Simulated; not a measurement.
Working through a dielectric-dependent hybrid calculation of WN₂, space group P-6m2

Program: an electronic-structure code through its Python package.

Interactive session:
```pycon
>>> import dft as az
>>> from ase import Atoms
>>> import numpy as np
>>> def count_gap(report):
...     # lowest empty less highest filled band, counting bands; zero where they overlap
...     return max(report.get("gap_by_band_count_ev") or 0.0, 0.0)
...
>>> atoms = Atoms(
...     ["W", "N", "N"],
...     scaled_positions=[
...         [2 / 3, 1 / 3, 0.5],
...         [0.0, 0.0, 0.818249],
...         [0.0, 0.0, 0.181751],
...     ],
...     cell=[
...         [2.916412, 0.0, 0.0],
...         [-1.458206, 2.525687, 0.0],
...         [0.0, 0.0, 3.901109],
...     ],
...     pbc=True,
... )
>>> cell = az.Crystal.from_ase(atoms)
>>> calc = cell.calculation().kpoints(6, 6, 4).occupations("fixed").band_table()
>>> semilocal = calc.functional("pbesol").run().report
DeckWarning: basis.ecutwfc = 420 eV, auto-derived from the records' recommended cutoffs: set by W (normal level)
>>> hybrid = calc.functional(exchange="pbesol", correlation="pbesol", exact_fraction="inverse_dielectric").run().report
>>> alpha = hybrid["hybrid"]["exact_exchange_fraction"]
>>> print(f"fraction of exact exchange {alpha:.4f}, so eps_inf = {1 / alpha:.2f}")
fraction of exact exchange 0.0723, so eps_inf = 13.83
>>> print(f"gap by band count: {count_gap(semilocal):.3f} eV semilocal, {count_gap(hybrid):.3f} eV hybrid")
gap by band count: 1.241 eV semilocal, 1.542 eV hybrid
```

The fraction is 0.0723, one over a mean dielectric constant (a third of the trace) of 13.83. It opens the gap from 1.241 to 1.542 eV, by 0.30 eV.

No spin polarisation was allowed. Averages over directions belong to no single polarisation, least of all in layered crystals. The structure comes from a database of computed cells and needn't be a stable or known phase. Levels are Kohn-Sham eigenvalues on this mesh, without spin-orbit coupling. Warnings are shown shortened and without file and line. The gaps are those of a coarse mesh; the run finds the dielectric constant of the semilocal functional on meshes of its own. It ran for 72 s on 1 thread of Arm Neoverse V2, with other jobs on the host, peak memory 0.94 GiB.
